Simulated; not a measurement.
# WS2 (Tungstenite) (P6_3/mmc): a series of runs

One crystal, WS2 (Tungstenite), is run at these levels: RPBE+D3(BJ); tasks: single point, equation of state.

Everything below comes from runs of the program. Logs are shortened: lines on timing, memory, paths and dates and some standing lists are left out, and cuts for length are marked.

**1. The structure**

Symmetry: P6_3/mmc, No. 194, hexagonal system. The conventional cell has a = 3.180 Å, b = 3.180 Å, c = 12.500 Å, α = 90.00°, β = 90.00°, γ = 120.00°. W (site symmetry -6m2) is surrounded by 6 S at 2.41 Å. Around S (site symmetry 3m) lie 3 W at 2.41 Å.

**2. Single point, RPBE+D3(BJ), 17.15 Å³/atom (volume scaled by 0.94)**

input.yaml

```yaml
crystal:
  lattice:
    - [3.1150838257, 0.0, 0.0]
    - [-1.5575419129, 2.697741728, 0.0]
    - [0.0, 0.0, 12.2448263589]
  atoms:
    - { symbol: W, position: [0.6666666667, 0.3333333333, 0.75] }
    - { symbol: W, position: [0.3333333333, 0.6666666667, 0.25] }
    - { symbol: S, position: [0.6666666667, 0.3333333333, 0.375] }
    - { symbol: S, position: [0.3333333333, 0.6666666667, 0.875] }
    - { symbol: S, position: [0.6666666667, 0.3333333333, 0.125] }
    - { symbol: S, position: [0.3333333333, 0.6666666667, 0.625] }
hamiltonian:
  xc: rpbe
  pseudopotentials: { kind: paw }
  dispersion: d3bj
kpoints:
  mp_grid: { grid: [10, 10, 3] }
scf:
  occupations: { method: fermi_dirac, width: 0.05 }
output:
  forces: true
  stress: true
  eigenvalues: true
  write_density: true
  write_potential: true
  elf: true
  volumetric_format: npy
```

Potentials or basis: built-in PAW.

Command:

```sh
> dft run input.yaml --threads 2 --pin off --max-ram 5120MiB --backend cpu --events-out ev --progress --plain --runs-dir out
```

Standard output:

```text
Warning: RAYON_NUM_THREADS=2 ignored (pool sized by the plan → 2); use --threads N
Engine: dft, x86_64-unknown-linux-gnu
Pseudopotentials: kind: paw
Pseudopotential: W, paw, valence charge 14, recommended cutoff 420 eV (normal), W.paw
Pseudopotential: S, paw, valence charge 6, recommended cutoff 420 eV (normal), S.paw
Functional definition: RPBE
  parameter kappa = 0.804
  parameter beta = 0.06672455060314922
  exchange = rpbe_x(kappa = kappa, mu = beta*pi^2/3)
  correlation = pbe_c(beta = beta)
Crystal: 6 atoms, lattice volume = 102.902 Å³
Basis set: ecut = 420 eV, 2009 PW (Γ), exchange–correlation on 48×48×180 points (8 copies of the dense FFT grid, shifted against one another)
Bands: 32, of which v1, the nominal top of the filled ones, is band 26 counted from 1 (25 counted from 0)
Symmetry: 24 space group operations
Space group: P63/mmc (ITA 194), of the structure as read, at distance tolerance 4.7e-5 Å
k-points: 28 of 300
Non-local potential: W, projectors of the file, l = 0: 3, l = 1: 2, l = 2: 2, l = 3: 1
Non-local potential: S, projectors of the file, l = 0: 2, l = 1: 2, l = 2: 2
PAW form: soft (Blöchl's): semilocal exchange-correlation on the pseudo side does not see the compensation charge
PAW frozen core: W, regenerated for the run's functional, and the local potential with it (the file was generated under x = pbe(κ = 0.804, μ = 0.2195149727645171), c = pbe(β = 0.06672455060314922))
PAW frozen core: S, regenerated for the run's functional, and the local potential with it (the file was generated under x = pbe(κ = 0.804, μ = 0.2195149727645171), c = pbe(β = 0.06672455060314922))
PAW one-centre angular grid: W, 590 points (default); XC on 64 Gauss nodes
PAW one-centre angular grid: S, 110 points (default); XC on 64 Gauss nodes
Initial density: superposition of atomic densities (neutral atoms: chi_scale 0, normalization atom), corrected by the library's trained network
Initial wavefunctions: pseudopotential atomic-orbital guess
Functional: x = rpbe, c = pbe(β = 0.06672455060314922)
SCF iter   1: F=—  HF=-24434.706928 eV  |F-HF|=—  |Δ(HF+E_count)|=         —  Δρ=6.07e-3  dr2=2.13e-2  ethr=1.77e-3  ⟨swp⟩=6.6  Hψ=4270  notcnv=0
preconditioner: auto → Resta (q_TF=auto, 2.435 Å⁻¹)  ε∞=7.3  [insulator: Δε(μ)=1.100 eV  Ē_g=8.780 eV  σ=0.050 eV  W_gap=1.00  n_scr=26 (ndim 8)  ℏωp=22.0 eV  f_vac=0.017  D(μ)=0.00/eV (n_scr^D=0)  ε∞_Penn≈7.3]
SCF iter   2: F=—  HF=-24434.711453 eV  |F-HF|=—  |Δ(HF+E_count)|=   4.53e-3  Δρ=3.21e-3  dr2=3.18e-3  ethr=4.09e-5  ⟨swp⟩=2.0  Hψ=1586  notcnv=0  defer=17
SCF iter   3: F=—  HF=-24434.717755 eV  |F-HF|=—  |Δ(HF+E_count)|=   6.30e-3  Δρ=1.26e-3  dr2=6.15e-4  ethr=6.12e-6  ⟨swp⟩=2.0  Hψ=1256  notcnv=0  defer=17
SCF iter   4: F=—  HF=-24434.718949 eV  |F-HF|=—  |Δ(HF+E_count)|=   1.19e-3  Δρ=1.27e-4  dr2=2.45e-5  ethr=1.18e-6  ⟨swp⟩=2.0  Hψ=1381  notcnv=0  defer=17
SCF iter   5: F=—  HF=-24434.719026 eV  |F-HF|=—  |Δ(HF+E_count)|=   7.65e-5  Δρ=4.00e-5  dr2=4.58e-6  ethr=4.71e-8  ⟨swp⟩=2.1  Hψ=1380  notcnv=0  defer=17
SCF iter   6: F=—  HF=-24434.719033 eV  |F-HF|=—  |Δ(HF+E_count)|=   7.18e-6  Δρ=1.14e-5  dr2=1.48e-7  ethr=8.81e-9  ⟨swp⟩=2.1  Hψ=1380  notcnv=0  defer=17
SCF iter   7: F=-24434.719033 eV  HF=-24434.719033 eV  |F-HF|=2.44e-8  |Δ(HF+E_count)|=   5.69e-7  Δρ=2.74e-6  dr2=8.40e-9  ethr=1.92e-10  ⟨swp⟩=13.6  Hψ=7099  notcnv=0
SCF 1 converged in 7 iterations: F = -24434.719033 eV  dr2 = 8.40e-9
SCF converged after 7 iterations
Free energy (F): -24434.719033 eV
Harris-Foulkes:  -24434.719033 eV  (|F-HF|=2.44e-8)
Internal energy: -24434.719033 eV  (E = F + TS)
E sigma→0 (E₀):  -24434.719033 eV
Entropy (-TS):   -0.000000 eV (-0.000 meV/atom)
Fermi energy:    12.957281 eV
--- Per-component energies (eV) ---
  E_band       = -344.563273
  E_kinetic    = 1344.897514
  E_local      = -3560.228094  (includes V_loc(G=0)·N_el)
  E_nonlocal   = 111.949990
  E_hartree    = 1431.120288
  E_xc         = -930.118469
  E_vxc        = -835.483700  (∫ρ·V_xc dr)
  E_paw        = -19564.684022  (= ΣΔE_a)
  E_vpaw       = -267.939896  (= ΣTr[D̂ρ^β])
  E_aug_tail   = -0.000115  (compensation charges beyond the density's cutoff)
  E_ewald      = -3254.193876
  E_disp       = -13.280828  (pairwise vdW)
  E_core_change = -0.181421  (= ΣΔE_core)
  E_smearing   = -0.000000  (= −TS)
  E_closure    = -0.000000  (closes the sum)
  Σ components = -24434.719033   (vs F -24434.719033, Δ=0.00e0)
--- Forces (eV/Å), atoms counted from 1 ---
  atom   1  W     -0.00000000    -0.00000000     0.00000000
  atom   2  W      0.00000000     0.00000000     0.00000000
  atom   3  S     -0.00000000    -0.00000000     0.89723332
  atom   4  S     -0.00000000     0.00000000     0.89723332
  atom   5  S      0.00000000    -0.00000000    -0.89723332
  atom   6  S      0.00000000     0.00000000    -0.89723332
  max |Σ_I F_I| component: 1.97e-17 eV/Å
--- Stress (GPa, compression-positive) ---
       -8.263688       0.000000       0.000000
        0.000000      -8.263688       0.000000
        0.000000       0.000000       3.223348
  P = ⅓ Tr σ = -4.4347 GPa (-44.347 kbar)
--- Band table (eV; the first three rows and the last of 28) ---
  k-point 0: bands = ["-62.0957", "-62.0957", "-26.4513", "-26.4513", "-26.2375", "-26.2375", "-26.2375", "-26.2375", "-3.6096", "-3.4102", "-1.8486", "-1.4431", "4.5090", "5.4865", "8.5626", "8.6209", "8.6209", "8.6321", "8.6321", "9.9692", "9.9692", "10.0146", "10.0146", "10.8040", "11.1815", "12.4572", "14.7896", "14.7896", "14.7939", "14.7939", "14.9621", "14.9621"]
  k-point 1: bands = ["-62.0957", "-62.0957", "-26.4513", "-26.4513", "-26.2375", "-26.2375", "-26.2375", "-26.2375", "-3.5658", "-3.4671", "-1.7429", "-1.5413", "4.7161", "5.1926", "8.6236", "8.6236", "8.6292", "8.6292", "9.0128", "9.9630", "9.9805", "9.9805", "10.0032", "10.0032", "11.8232", "12.3026", "14.7870", "14.7870", "14.7877", "14.7877", "15.0108", "15.0108"]
  k-point 2: bands = ["-62.0935", "-62.0935", "-26.4434", "-26.4434", "-26.2799", "-26.2799", "-26.2472", "-26.2472", "-3.4279", "-3.2282", "-1.7795", "-1.3923", "4.7159", "5.6909", "8.1882", "8.2111", "8.2449", "8.7967", "8.8153", "9.3362", "9.6926", "9.7438", "10.0723", "11.0218", "11.1871", "12.1197", "14.6312", "14.6713", "14.7563", "14.7823", "14.8664", "14.9866"]
  k-point 27: bands = ["-62.0698", "-62.0698", "-26.5790", "-26.5790", "-26.4857", "-26.4857", "-26.3593", "-26.3593", "-0.8588", "-0.8374", "-0.7489", "-0.7283", "5.5664", "5.6305", "5.8430", "5.8773", "7.1550", "7.1586", "7.5400", "7.6253", "8.2711", "8.4204", "9.3090", "9.4572", "11.4740", "11.5634", "13.8789", "13.8911", "14.9336", "15.4474", "15.8737", "16.0144"]
```

It took 4.4 s on 2 threads of Intel Xeon Platinum 8259CL at 2.50GHz (Skylake/Cascade Lake), shared host; peak memory 0.48 GiB.

What came out:

- Free energy: -24434.7190 eV
- Pressure: -4.4 GPa
- Largest force: 0.897 eV/Å
- Band gap on the k mesh: 1.11 eV, indirect (least direct gap 2.26 eV)

Caveat: odd divisions of the mesh miss points on the zone boundary, where band edges often lie, so the gap on the mesh can be too wide; spin-orbit coupling is left out, which moves the levels of the heavy elements; the PAW data sets come from PBE, with cores solved anew for the run's functional, which leaves a small shift of forces and pressure.

**3. Single point, RPBE+D3(BJ), 17.52 Å³/atom (volume scaled by 0.96)**

Edit input.yaml of step 2 so:

```diff
@@ -2,5 +2,5 @@
   lattice:
-    - [3.1150838257, 0.0, 0.0]
-    - [-1.5575419129, 2.697741728, 0.0]
-    - [0.0, 0.0, 12.2448263589]
+    - [3.1370217585, 0.0, 0.0]
+    - [-1.5685108793, 2.7167405351, 0.0]
+    - [0.0, 0.0, 12.3310603717]
   atoms:
@@ -24,5 +24 @@
   eigenvalues: true
-  write_density: true
-  write_potential: true
-  elf: true
-  volumetric_format: npy
```

Potentials or basis: built-in PAW.

Command:

```sh
> dft run input.yaml --threads 2 --pin off --max-ram 5120MiB --backend cpu --events-out ev --progress --plain --runs-dir out
```

Run time: 2.6 s. Hardware: 2 threads of Intel Xeon Platinum 8259CL at 2.50GHz (Skylake/Cascade Lake), shared host; peak memory 0.47 GiB.

Results (log left out):

```yaml
Free_energy: -24434.6335 eV
Pressure: -8.0 GPa
Largest_force: 0.456 eV/Å
Band_gap_on_the_k_mesh: 1.13 eV, indirect (least direct gap 2.20 eV)
```

Caveat: odd divisions of the mesh miss points on the zone boundary, where band edges often lie, so the gap on the mesh can be too wide; spin-orbit coupling is left out, which moves the levels of the heavy elements; the PAW data sets come from PBE, with cores solved anew for the run's functional, which leaves a small shift of forces and pressure.

**4. Single point, RPBE+D3(BJ), 17.88 Å³/atom (volume scaled by 0.98)**

Edit input.yaml of step 3 so:

```diff
@@ -2,5 +2,5 @@
   lattice:
-    - [3.1370217585, 0.0, 0.0]
-    - [-1.5685108793, 2.7167405351, 0.0]
-    - [0.0, 0.0, 12.3310603717]
+    - [3.158657075, 0.0, 0.0]
+    - [-1.5793285375, 2.7354772688, 0.0]
+    - [0.0, 0.0, 12.4161048547]
   atoms:
@@ -24 +24,5 @@
   eigenvalues: true
+  write_density: true
+  write_potential: true
+  elf: true
+  volumetric_format: npy
```

Command:

```sh
> dft run input.yaml --threads 2 --pin off --max-ram 5120MiB --backend cpu --events-out ev --progress --plain --runs-dir out
```

It took 4.3 s on 2 threads of Intel Xeon Platinum 8259CL at 2.50GHz (Skylake/Cascade Lake), shared host; peak memory 0.47 GiB.

The run converged. Its results:

* Free energy: -24434.5016 eV
* Pressure: -11.2 GPa
* Largest force: 0.048 eV/Å
* Band gap on the k mesh: 1.15 eV, indirect (least direct gap 2.15 eV)

Caveat: odd divisions of the mesh miss points on the zone boundary, where band edges often lie, so the gap on the mesh can be too wide; spin-orbit coupling is left out, which moves the levels of the heavy elements; the PAW data sets come from PBE, with cores solved anew for the run's functional, which leaves a small shift of forces and pressure.

**5. Single point, RPBE+D3(BJ), 18.24 Å³/atom**

Edit input.yaml of step 4 so:

```diff
@@ -2,5 +2,5 @@
   lattice:
-    - [3.158657075, 0.0, 0.0]
-    - [-1.5793285375, 2.7354772688, 0.0]
-    - [0.0, 0.0, 12.4161048547]
+    - [3.18, 0.0, 0.0]
+    - [-1.59, 2.753960784, 0.0]
+    - [0.0, 0.0, 12.5]
   atoms:
@@ -24,5 +24 @@
   eigenvalues: true
-  write_density: true
-  write_potential: true
-  elf: true
-  volumetric_format: npy
```

Command:

```sh
> dft run input.yaml --threads 2 --pin off --max-ram 5120MiB --backend cpu --events-out ev --progress --plain --runs-dir out
```

It took 3.9 s on 2 threads of Intel Xeon Platinum 8259CL at 2.50GHz (Skylake/Cascade Lake), shared host; peak memory 0.47 GiB.

Results (log left out):

```yaml
Free_energy: -24434.3284 eV
Pressure: -14.1 GPa
Largest_force: 0.330 eV/Å
Band_gap_on_the_k_mesh: 1.17 eV, indirect (least direct gap 2.09 eV)
```

Caveat: odd divisions of the mesh miss points on the zone boundary, where band edges often lie, so the gap on the mesh can be too wide; spin-orbit coupling is left out, which moves the levels of the heavy elements; the PAW data sets come from PBE, with cores solved anew for the run's functional, which leaves a small shift of forces and pressure.

**6. Single point, RPBE+D3(BJ), 18.61 Å³/atom (volume scaled by 1.02)**

Edit input.yaml of step 5 so:

```diff
@@ -2,5 +2,5 @@
   lattice:
-    - [3.18, 0.0, 0.0]
-    - [-1.59, 2.753960784, 0.0]
-    - [0.0, 0.0, 12.5]
+    - [3.2010602164, 0.0, 0.0]
+    - [-1.6005301082, 2.7721994664, 0.0]
+    - [0.0, 0.0, 12.5827838695]
   atoms:
@@ -24 +24,5 @@
   eigenvalues: true
+  write_density: true
+  write_potential: true
+  elf: true
+  volumetric_format: npy
```

Potentials or basis: built-in PAW.

Command:

```sh
> dft run input.yaml --threads 2 --pin off --max-ram 5120MiB --backend cpu --events-out ev --progress --plain --runs-dir out
```

It took 5 s on 2 threads of Intel Xeon Platinum 8259CL at 2.50GHz (Skylake/Cascade Lake), shared host; peak memory 0.48 GiB.

Results (log left out):

```yaml
Free_energy: -24434.1185 eV
Pressure: -16.6 GPa
Largest_force: 0.680 eV/Å
Band_gap_on_the_k_mesh: 1.19 eV, indirect (least direct gap 2.04 eV)
```

Caveat: odd divisions of the mesh miss points on the zone boundary, where band edges often lie, so the gap on the mesh can be too wide; spin-orbit coupling is left out, which moves the levels of the heavy elements; the PAW data sets come from PBE, with cores solved anew for the run's functional, which leaves a small shift of forces and pressure.

**7. Single point, RPBE+D3(BJ), 18.97 Å³/atom (volume scaled by 1.04)**

Edit input.yaml of step 6 so:

```diff
@@ -2,5 +2,5 @@
   lattice:
-    - [3.2010602164, 0.0, 0.0]
-    - [-1.6005301082, 2.7721994664, 0.0]
-    - [0.0, 0.0, 12.5827838695]
+    - [3.2218469041, 0.0, 0.0]
+    - [-1.6109234521, 2.7902012661, 0.0]
+    - [0.0, 0.0, 12.6644925478]
   atoms:
@@ -24,5 +24 @@
   eigenvalues: true
-  write_density: true
-  write_potential: true
-  elf: true
-  volumetric_format: npy
```

Command:

```sh
> dft run input.yaml --threads 2 --pin off --max-ram 5120MiB --backend cpu --events-out ev --progress --plain --runs-dir out
```

Run time: 3.8 s. Hardware: 2 threads of Intel Xeon Platinum 8259CL at 2.50GHz (Skylake/Cascade Lake), shared host; peak memory 0.47 GiB.

Results (log left out):

| Property | Result |
| --- | --- |
| Free energy | -24433.8757 eV |
| Pressure | -18.9 GPa |
| Largest force | 1.004 eV/Å |
| Band gap on the k mesh | 1.20 eV, indirect (least direct gap 1.99 eV) |

Caveat: odd divisions of the mesh miss points on the zone boundary, where band edges often lie, so the gap on the mesh can be too wide; spin-orbit coupling is left out, which moves the levels of the heavy elements; the PAW data sets come from PBE, with cores solved anew for the run's functional, which leaves a small shift of forces and pressure; forces of over 1 eV/Å show positions far from the minimum, so gaps and moduli don't describe the material at rest.

**8. Single point, RPBE+D3(BJ), 19.34 Å³/atom (volume scaled by 1.06)**

Edit input.yaml of step 7 so:

```diff
@@ -2,5 +2,5 @@
   lattice:
-    - [3.2218469041, 0.0, 0.0]
-    - [-1.6109234521, 2.7902012661, 0.0]
-    - [0.0, 0.0, 12.6644925478]
+    - [3.2423687753, 0.0, 0.0]
+    - [-1.6211843877, 2.8079737278, 0.0]
+    - [0.0, 0.0, 12.7451602803]
   atoms:
```

Command:

```sh
> dft run input.yaml --threads 2 --pin off --max-ram 5120MiB --backend cpu --events-out ev --progress --plain --runs-dir out
```

It took 2.7 s on 2 threads of Intel Xeon Platinum 8259CL at 2.50GHz (Skylake/Cascade Lake), shared host; peak memory 0.49 GiB.

The run converged. Its results:

```
Free energy            : -24433.6039 eV
Pressure               : -20.9 GPa
Largest force          : 1.305 eV/Å
Band gap on the k mesh : 1.21 eV, indirect (least direct gap 1.94 eV)
```

Caveat: odd divisions of the mesh miss points on the zone boundary, where band edges often lie, so the gap on the mesh can be too wide; spin-orbit coupling is left out, which moves the levels of the heavy elements; the PAW data sets come from PBE, with cores solved anew for the run's functional, which leaves a small shift of forces and pressure; forces of over 1 eV/Å show positions far from the minimum, so gaps and moduli don't describe the material at rest.

**9. Equation of state, RPBE+D3(BJ)**

Potentials or basis: built-in PAW.

This step only gathers the single runs of the series.

What came out:

- Equilibrium volume: 16.75 Å³/atom (rough: see the caveat)
- Bulk modulus at fixed shape and positions: 198 GPa (rough)

Energy against volume, from the lowest point:
| volume (Å³/atom) | energy (meV/atom) |
| --- | --- |
| 17.150 | 0.00 |
| 17.515 | 14.26 |
| 17.880 | 36.24 |
| 18.245 | 65.10 |
| 18.610 | 100.10 |
| 18.975 | 140.55 |
| 19.340 | 185.86 |

Caveat: the potentials were made for another functional, which shifts forces and pressure; the minimum lies near or beyond the end of the volumes run; the cell was scaled at fixed shape and fractional positions, which overstates the stiffness of a crystal with free parameters, most of all of layers and chains. Spin-orbit coupling is left out, which matters for the levels of W.
